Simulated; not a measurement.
The crystal of AlNi$_{2}$ (P-3m1), relaxed at this level, has 11.62 Å³/atom and no gap on the mesh:

```yaml
crystal:
  lattice:
    - [4.02424, 0.00000, 0.00000]
    - [-2.01212, 3.48509, 0.00000]
    - [0.00000, 0.00000, 4.97087]
  atoms:
    - { symbol: Al, position: [0.33333, 0.66667, 0.19316] }
    - { symbol: Al, position: [0.66667, 0.33333, 0.80684] }
    - { symbol: Ni, position: [0.33333, 0.66667, 0.68907] }
    - { symbol: Ni, position: [0.66667, 0.33333, 0.31093] }
    - { symbol: Ni, position: [0.00000, 0.00000, 0.50000] }
    - { symbol: Ni, position: [0.00000, 0.00000, 0.00000] }
```

In a supercell of 18 atoms, Al and Ni atoms were exchanged at random. Each cell was relaxed without symmetry on coarser meshes and computed once more; the crystal stands on its own mesh of 12×12×8. These are results of DFT PBE, scalar-relativistic, plane waves, PAW, not measurements.

Settings: cutoff 420 eV, Γ-centred mesh 7×5×6 on the computed 18-atom cell, Gaussian smearing of 0.10 eV; no spin polarisation.

The relaxation ran on 3×3×3 k points with a smearing of 0.1 eV, from sites shaken by 0.02 Å.

Q: How do energy, volume and gap follow the disorder?

A: One draw a row:

| pairs exchanged | E − E(crystal) (meV/atom) | per exchange (eV) | V/V(crystal) | gap on mesh (eV) | P (GPa) | largest force (eV/Å) |
| --- | --- | --- | --- | --- | --- | --- |
| 1 | 56.9 | 1.02 | 1.009 | 0.00 | 0.1 | 0.04 |
| 2 | 74.3 | 0.67 | 1.011 | 0.00 | -0.1 | 0.03 |
| 4 | 79.0 | 0.36 | 1.013 | 0.00 | 0.0 | 0.05 |

In the cells with 1 and 2 and 4 exchanged, atoms moved by over 0.9 Å or the cell stretched by over 10 %: the lattice didn't survive, so the figure per defect isn't a defect energy.

Cost: 6 runs of about 85 core-minutes in all (earlier runs that led there not counted), on AMD EPYC 7R43 (Zen 3) (shared hosts).